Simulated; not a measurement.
Crystal: BaC2.

```
Ba C
1.0
    -2.20352    2.20352    3.63449
     2.20352   -2.20352    3.63449
     2.20352    2.20352   -3.63449
Ba C
1 2
Direct
  0.00000 0.00000 0.00000
  0.41299 0.41299 0.00000
  0.58701 0.58701 0.00000
```

The cell comes from a database or a generator and needn't be the stable form of this composition.

```yaml
Program: an electronic-structure code
Task: relaxation of cell and atoms
Functional: PBEsol
Potentials_or_basis: JTH PAW
Cutoff: "780 eV (not typed: the program's choice for these potentials)"
k_mesh: 9 × 9 × 9
Occupations: fermi-dirac, width 0.05 eV
Spin: no spin polarisation
```

At the start: volume 23.53 Å³/atom.

**Question.** Where does the relaxation end?

**Answer.** It ends after 4 steps and the volume is 22.45 Å³/atom (-4.6 %); space group I4/mmm (No. 139, to 0.05 Å).

The path:
| step | energy change (eV) | largest force (eV/Å) | volume (Å³) |
| --- | --- | --- | --- |
| 1 | 0.0000 | 0.0010 | 70.59 |
| 2 | -0.0203 | 0.0606 | 67.68 |
| 3 | -0.0206 | 0.0071 | 67.34 |
| 4 | -0.0197 | 0.0060 | 67.34 |

Final structure:
```
CELL_PARAMETERS angstrom
-2.16342 2.16342 3.59680
2.16342 -2.16342 3.59680
2.16342 2.16342 -3.59680
ATOMIC_POSITIONS crystal
Ba 0.00000 0.00000 0.00000
C 0.41221 0.41221 0.00000
C 0.58779 0.58779 0.00000
```

Caveat: this barium file gives pressures and gaps apart from those of other sets; the plane-wave basis is chosen anew once the cell has moved, so the energies of steps on either side of that aren't comparable.

The PBEsol cell relaxation behind this (3 atoms in its input) needed 23 s on 2 threads of Intel Xeon Platinum 8375C (Ice Lake), with a peak memory of 0.71 GiB. Command: `dft run input.yaml --threads 2 --pin off --max-ram 5632MiB --backend cpu --events-out ev --progress --plain --runs-dir out`. The host was shared, so the time is rough. The program was a development build.
